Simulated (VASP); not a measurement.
# GaSe (P6_3/mmc) in VASP: further runs, part 2 of 3

VASP 6.6.1.

### Step 3. Dielectric tensor, PBE

INCAR reads:

```
SYSTEM = GaSe
PREC     = Accurate       ! precision mode
ENCUT    = 520            ! plane-wave cutoff, eV
EDIFF    = 1E-8           ! SCF threshold, eV
ISMEAR   = 0              ! smearing method
SIGMA    = 0.02           ! smearing width, eV
LREAL    = .False.        ! projectors in reciprocal space
LASPH    = .True.         ! aspherical terms in the spheres
NELM     = 100            ! most SCF steps
ALGO     = Fast           ! electronic algorithm
ISIF     = 2              ! what is computed and relaxed
LWAVE    = .False.        ! write WAVECAR
LCHARG   = .False.        ! write CHGCAR
GGA      = PE             ! functional
LEPSILON = .True.         ! dielectric tensor by DFPT
KPAR     = 4
```

KPOINTS reads:

```
Automatic mesh
0
Gamma
  8 8 2
  0 0 0
```

POSCAR reads:

```
GaSe
1.0
    3.7420000000      0.0000000000      0.0000000000
   -1.8710000000      3.2406670610      0.0000000000
    0.0000000000      0.0000000000     15.9190000000
Se Ga
4 4
Direct
    0.6666666667      0.3333333333      0.4000000000
    0.3333333333      0.6666666667      0.9000000000
    0.6666666667      0.3333333333      0.1000000000
    0.3333333333      0.6666666667      0.6000000000
    0.6666666667      0.3333333333      0.8230000000
    0.3333333333      0.6666666667      0.3230000000
    0.6666666667      0.3333333333      0.6770000000
    0.3333333333      0.6666666667      0.1770000000
```

Potentials or basis: VASP PAW PBE potentials, release 64 (Se, Ga_d).

Run with:

```console
> cat potpaw_PBE.64/Se/POTCAR potpaw_PBE.64/Ga_d/POTCAR > POTCAR
> mpirun -np 4 vasp_std > vasp.out
```

OUTCAR:

```text
SYSTEM = GaSe
   PREC = Accurate
   ENCUT = 520
   EDIFF = 1E-8
   ISMEAR = 0
   LREAL = .False.
   LASPH = .True.
   NELM = 100
   ISIF = 2
   GGA = PE
   LEPSILON = .True.

 ion  position               nearest neighbor table
   1  0.667  0.333  0.400-   6 2.48   6 2.48   6 2.48
   2  0.333  0.667  0.900-   5 2.48   5 2.48   5 2.48
   3  0.667  0.333  0.100-   8 2.48   8 2.48   8 2.48
   4  0.333  0.667  0.600-   7 2.48   7 2.48   7 2.48
   5  0.667  0.333  0.823-   7 2.32   2 2.48   2 2.48   2 2.48
   6  0.333  0.667  0.323-   8 2.32   1 2.48   1 2.48   1 2.48
   7  0.667  0.333  0.677-   5 2.32   4 2.48   4 2.48   4 2.48
   8  0.333  0.667  0.177-   6 2.32   3 2.48   3 2.48   3 2.48

  LATTYP: Found a hexagonal cell.
 ALAT       =     3.7420000000
 C/A-ratio  =     4.2541421700

  Lattice vectors:

 A1 = (   3.7420000000,   0.0000000000,   0.0000000000)
 A2 = (  -1.8710000000,   3.2406670610,   0.0000000000)
 A3 = (   0.0000000000,   0.0000000000,  15.9190000000)

Analysis of symmetry for initial positions (statically):
=====================================================================
 Subroutine PRICEL returns:
 Original cell was already a primitive cell.

[... 1215 lines left out ...]

 PIEZOELECTRIC TENSOR FIELD DIRECTION 3  (C/m^2)
 -----------------------------------------------------------------------------
     0.00000  0.00000  0.00000
    -0.00000  0.00000 -0.00000
     0.00000  0.00000 -0.00001

 MACROSCOPIC STATIC DIELECTRIC TENSOR (including local field effects in DFT)
 ------------------------------------------------------
           8.620751    -0.000000     0.000000
           0.000000     8.620751     0.000000
           0.000000     0.000000     6.906448
 ------------------------------------------------------

 PIEZOELECTRIC TENSOR (including local field effects)  for field in x, y, z        (e  Angst)
          XX          YY          ZZ          XY          YZ          ZX
  --------------------------------------------------------------------------------
  x     0.00000     0.00000     0.00000     0.00000     0.00000     0.00000
  y     0.00000     0.00000     0.00000     0.00000     0.00000     0.00000
  z     0.00000     0.00000     0.00000     0.00000     0.00000     0.00000

 PIEZOELECTRIC TENSOR (including local field effects)  for field in x, y, z        (C/m^2)
          XX          YY          ZZ          XY          YZ          ZX
  --------------------------------------------------------------------------------
  x     0.00000     0.00000     0.00000     0.00000     0.00000     0.00000
  y     0.00000     0.00000     0.00000     0.00000     0.00000     0.00000
  z     0.00000     0.00000     0.00000     0.00000     0.00000     0.00000

 BORN EFFECTIVE CHARGES (including local field effects) (in |e|, cummulative output)
 ---------------------------------------------------------------------------------
 ion    1
    1    -2.21024     0.00000    -0.00000
    2     0.00000    -2.21024     0.00000
    3     0.00000    -0.00000    -0.86680
 ion    2
    1    -2.21024     0.00000     0.00000
    2     0.00000    -2.21024     0.00000
    3    -0.00000    -0.00000    -0.86680
 ion    3
    1    -2.21024     0.00000     0.00000
    2     0.00000    -2.21024     0.00000
    3     0.00000    -0.00000    -0.86680
 ion    4
    1    -2.21024     0.00000     0.00000
    2     0.00000    -2.21024     0.00000
    3     0.00000    -0.00000    -0.86680
 ion    5
    1     2.21024     0.00000     0.00000
    2     0.00000     2.21024    -0.00000
    3     0.00000     0.00000     0.86680
 ion    6
    1     2.21024     0.00000     0.00000
    2     0.00000     2.21024     0.00000
    3    -0.00000     0.00000     0.86680
 ion    7
    1     2.21024     0.00000     0.00000
    2     0.00000     2.21024     0.00000
    3    -0.00000     0.00000     0.86680
 ion    8
    1     2.21024     0.00000     0.00000
    2     0.00000     2.21024     0.00000
    3    -0.00000    -0.00000     0.86680
```

OSZICAR:

```text
N       E                     dE             d eps       ncg     rms          rms(c)
DAV:   1     0.736142428594E+03    0.73614E+03   -0.34882E+04  1948   0.238E+03
DAV:   2     0.103701701401E+03   -0.63244E+03   -0.61533E+03  1880   0.643E+02
DAV:   3    -0.215101494408E+02   -0.12521E+03   -0.12004E+03  2233   0.187E+02
DAV:   4    -0.301843255834E+02   -0.86742E+01   -0.86020E+01  2065   0.505E+01
[... 11 lines left out ...]
RMM:  12    -0.343033769146E+01    0.81461E-04   -0.14458E-05  3541   0.214E-03    0.448E-04
RMM:  13    -0.343033280715E+01    0.48843E-05    0.10205E-04  3471   0.107E-03    0.176E-04
RMM:  14    -0.343034789924E+01   -0.15092E-04   -0.55444E-05  3434   0.610E-04    0.605E-05
RMM:  15    -0.343035135904E+01   -0.34598E-05   -0.95903E-05  3447   0.405E-04    0.358E-05
RMM:  16    -0.343034635878E+01    0.50003E-05   -0.37594E-05  3003   0.353E-04    0.248E-05
RMM:  17    -0.343034830379E+01   -0.19450E-05   -0.65255E-05  2725   0.336E-04    0.933E-06
```

Wall time 14 min (4 MPI ranks of Intel Xeon Platinum 8488C (Sapphire Rapids), shared host); peak memory 0.92 GiB.

What came out:

- Band gap on the k mesh: 1.20 eV, direct
- Electronic dielectric tensor (diagonal): 8.62, 8.62, 6.91
- Born charges (mean of the diagonal): Se -1.76; Ga +1.76 e

Levels at points of the mesh, in eV from the valence-band top:
```tsv
k point	band 34	band 35	band 36	band 37	band 38	band 39	band 40	band 41	band 42	band 43
(0.00, 0.00, 0.00)	-1.05	-1.05	-0.91	-0.91	0.00	1.20	2.22	2.49	2.57	3.99
(0.50, 0.00, 0.00)	-2.40	-2.31	-2.13	-2.08	-1.92	1.25	1.30	1.92	2.09	3.68
(0.00, 0.00, 0.50)	-0.95	-0.95	-0.95	-0.87	-0.87	1.83	1.83	2.53	2.53	4.03
(0.50, 0.00, 0.50)	-2.41	-2.20	-2.20	-2.16	-2.16	1.52	1.52	1.73	1.73	3.64
```

Electronic dielectric tensor:
```
8.62 0.00 0.00
0.00 8.62 0.00
0.00 0.00 6.91
```

Born effective charge tensors (e):
atom 1, Se
```
-2.21  0.00  0.00
 0.00 -2.21  0.00
 0.00  0.00 -0.87
```
atom 2, Se
```
-2.21  0.00  0.00
 0.00 -2.21  0.00
 0.00  0.00 -0.87
```
atom 3, Se
```
-2.21  0.00  0.00
 0.00 -2.21  0.00
 0.00  0.00 -0.87
```
atom 4, Se
```
-2.21  0.00  0.00
 0.00 -2.21  0.00
 0.00  0.00 -0.87
```
atom 5, Ga
```
2.21 0.00 0.00
0.00 2.21 0.00
0.00 0.00 0.87
```
atom 6, Ga
```
2.21 0.00 0.00
0.00 2.21 0.00
0.00 0.00 0.87
```
atom 7, Ga
```
2.21 0.00 0.00
0.00 2.21 0.00
0.00 0.00 0.87
```
atom 8, Ga
```
2.21 0.00 0.00
0.00 2.21 0.00
0.00 0.00 0.87
```

(Continued in part 3 of 3.)
